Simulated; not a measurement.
**NaYB4H16: Electric field gradients**

The cell is a Materials Project structure (computed, not necessarily an observed phase), atoms as given.

```
CELL_PARAMETERS angstrom
4.33452 -6.18315 0.00000
4.33452 6.18315 0.00000
0.00000 0.00000 9.26270
ATOMIC_POSITIONS crystal
Na 0.00000 0.00000 0.50000
Na 0.00000 0.00000 0.00000
Y 0.35441 0.64558 0.25000
Y 0.64558 0.35441 0.75000
B 0.23978 0.76021 0.03186
B 0.76021 0.23978 0.96814
B 0.23978 0.76021 0.46814
B 0.76021 0.23978 0.53186
B 0.22314 0.29502 0.25000
B 0.29502 0.22314 0.75000
B 0.77686 0.70498 0.75000
B 0.70498 0.77686 0.25000
H 0.18510 0.81490 0.92489
H 0.81490 0.18510 0.07511
H 0.18510 0.81490 0.57511
H 0.81490 0.18510 0.42489
H 0.33691 0.66309 0.99879
H 0.66309 0.33691 0.00121
H 0.33691 0.66309 0.50121
H 0.66309 0.33691 0.49879
H 0.10855 0.66011 0.10829
H 0.66011 0.10855 0.89171
H 0.10855 0.66011 0.39171
H 0.66011 0.10855 0.60829
H 0.89145 0.33989 0.89171
H 0.33989 0.89145 0.10829
H 0.89145 0.33989 0.60829
H 0.33989 0.89145 0.39171
H 0.15764 0.12491 0.25000
H 0.12491 0.15764 0.75000
H 0.84236 0.87509 0.75000
H 0.87509 0.84236 0.25000
H 0.09895 0.36652 0.25000
H 0.36652 0.09895 0.75000
H 0.90105 0.63348 0.75000
H 0.63348 0.90105 0.25000
H 0.32362 0.35295 0.14218
H 0.35295 0.32362 0.85782
H 0.32362 0.35295 0.35782
H 0.35295 0.32362 0.64218
H 0.67638 0.64705 0.85782
H 0.64705 0.67638 0.14218
H 0.67638 0.64705 0.64218
H 0.64705 0.67638 0.35782
```

Atom numbers follow the list; atoms alike are taken as one site, whose name carries the number of the first.

Level of theory: DFT, PBE, plane waves and PAW, scalar-relativistic, 420 eV cutoff, Γ-centred 4×4×3 k-points, Fermi–Dirac smearing 0.02 eV.

V_zz is the principal component of the electric field gradient with the largest magnitude, η = (V_xx − V_yy)/V_zz and C_Q = eQV_zz/h. Directions are in the Cartesian axes of the cell vectors above, for the atom listed; none is given where the gradient is under 0.02 or η is above 0.95.

```json
{"site": "Na", "first atom": "1", "first shell": "6 H at 2.39–2.63 Å", "V_zz (10²¹ V/m²)": "-0.61", "η": "0.51", "direction of V_zz (x, y, z)": "0.00 0.96 -0.26"}
{"site": "Y", "first atom": "3", "first shell": "12 H at 2.31–2.36 Å", "V_zz (10²¹ V/m²)": "1.22", "η": "0.66", "direction of V_zz (x, y, z)": "0.00 1.00 0.00"}
{"site": "B5", "first atom": "5", "first shell": "4 H at 1.20–1.24 Å", "V_zz (10²¹ V/m²)": "-0.67", "η": "0.11", "direction of V_zz (x, y, z)": "0.00 -0.57 0.82"}
{"site": "B9", "first atom": "9", "first shell": "4 H at 1.21–1.24 Å", "V_zz (10²¹ V/m²)": "-0.42", "η": "0.25", "direction of V_zz (x, y, z)": "0.80 0.60 0.00"}
{"site": "H13", "first atom": "13", "first shell": "1 B at 1.20 Å", "V_zz (10²¹ V/m²)": "1.99", "η": "0.06", "direction of V_zz (x, y, z)": "0.00 -0.60 0.80"}
{"site": "H17", "first atom": "17", "first shell": "1 B at 1.24 Å", "V_zz (10²¹ V/m²)": "1.60", "η": "0.18", "direction of V_zz (x, y, z)": "0.00 0.98 0.21"}
{"site": "H21", "first atom": "21", "first shell": "1 B at 1.24 Å", "V_zz (10²¹ V/m²)": "1.55", "η": "0.22", "direction of V_zz (x, y, z)": "0.79 -0.13 -0.60"}
{"site": "H29", "first atom": "29", "first shell": "1 B at 1.21 Å", "V_zz (10²¹ V/m²)": "1.92", "η": "0.07", "direction of V_zz (x, y, z)": "0.85 0.52 0.00"}
{"site": "H33", "first atom": "33", "first shell": "1 B at 1.23 Å", "V_zz (10²¹ V/m²)": "1.63", "η": "0.20", "direction of V_zz (x, y, z)": "-0.14 0.99 0.00"}
{"site": "H37", "first atom": "37", "first shell": "1 B at 1.24 Å", "V_zz (10²¹ V/m²)": "1.58", "η": "0.19", "direction of V_zz (x, y, z)": "-0.58 0.19 0.80"}
```

At H13, H17, H21, H29, H33 and H37 V_zz points along its bond to B (within 3°) in each case.

Without spin–orbit coupling (the program notes it for Y) the gradients can shift by some per cent, and by up to a factor of two, as the program warns. The lattice is static: at room temperature BH₄ may turn and average the couplings of its hydrogen.

The run behind this (44 atoms in its input) took 70 s on one thread of Arm Neoverse V1. Command: `dft run input.yaml --threads 1 --pin off --max-ram 2560MiB --backend cpu --events-out ev --progress --plain --runs-dir out`. The host was shared with other jobs. The program was a development build.
